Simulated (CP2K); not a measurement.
Runs of CP2K 2026.2 on SiC (Moissanite 3C). It takes space group F-43m (No. 216, cubic). The conventional cell has a = 4.358 Å, b = 4.358 Å, c = 4.358 Å, α = 90.00°, β = 90.00°, γ = 90.00°. Si (site symmetry -43m) has 4 C at 1.89 Å as nearest neighbours. Around C (site symmetry -43m) lie 4 Si at 1.89 Å. 

```tsv
level	potentials or basis	smearing	EPS_DEFAULT	NGRIDS	points a segment of the path (NPOINTS)	bands added on the path	CUTOFF of the grids	gap on the mesh (eV)	pressure (GPa)
PBE	POTENTIAL_UZH Si GTH-PBE-q4, C GTH-PBE-q4; TZVP-MOLOPT-PBE-GTH basis	fermi-dirac 0.05 eV	1.0E-9	4	10	4	450 Ry	1.55	2.7
PBEsol	POTENTIAL_UZH Si GTH-PBE-q4, C GTH-PBE-q4; TZVP-MOLOPT-PBE-GTH basis	fermi-dirac 0.01 eV	1.0E-10	5	8	2	450 Ry	(a)	1.7
TB-mBJ	POTENTIAL_UZH Si GTH-PBE-q4, C GTH-PBE-q4; TZVP-MOLOPT-PBE-GTH basis	fermi-dirac 0.05 eV	1.0E-9	5	10	6	675 Ry	1.99	-
r2SCAN	POTENTIAL_UZH Si GTH-SCAN-q4, C GTH-SCAN-q4; TZVP-MOLOPT-SCAN-GTH basis	fermi-dirac 0.1 eV	1.0E-9	4	10	4	675 Ry	1.76	(b)
LDA	GTH_POTENTIALS Si GTH-PADE-q4, C GTH-PADE-q4; TZVP-MOLOPT-PBE-GTH basis	fermi-dirac 0.01 eV	1.0E-9	5	6	6	450 Ry	1.52	(c)
```

Alike in all rows: task band structure; no spin polarisation; cell as given; k mesh 10 × 10 × 10.

Task: Fill in the values left out.

Result: (a) 1.41; (b) -0.9; (c) -5.4.

Caveats: the basis of atomic orbitals isn't converged, which shifts pressures, moduli and gaps; the potentials were made for another functional, which shifts forces and pressure (some runs); this is a model potential without an energy functional, so only levels have meaning (some runs).

Wall time of the runs with 2 atoms in the input: LDA band structure, 39 s; PBE band structure, 40 s; r2SCAN band structure, 61 s; PBEsol band structure, 75 s; TB-mBJ band structure, 1.7 min. They ran on 2 threads of Arm Neoverse V1. Launch command: `OMP_NUM_THREADS=2 cp2k.psmp -i sic_bands.inp -o sic_bands.out`. The times give a sense of scale, and aren't a controlled comparison. The hosts were shared, so the times are rough.
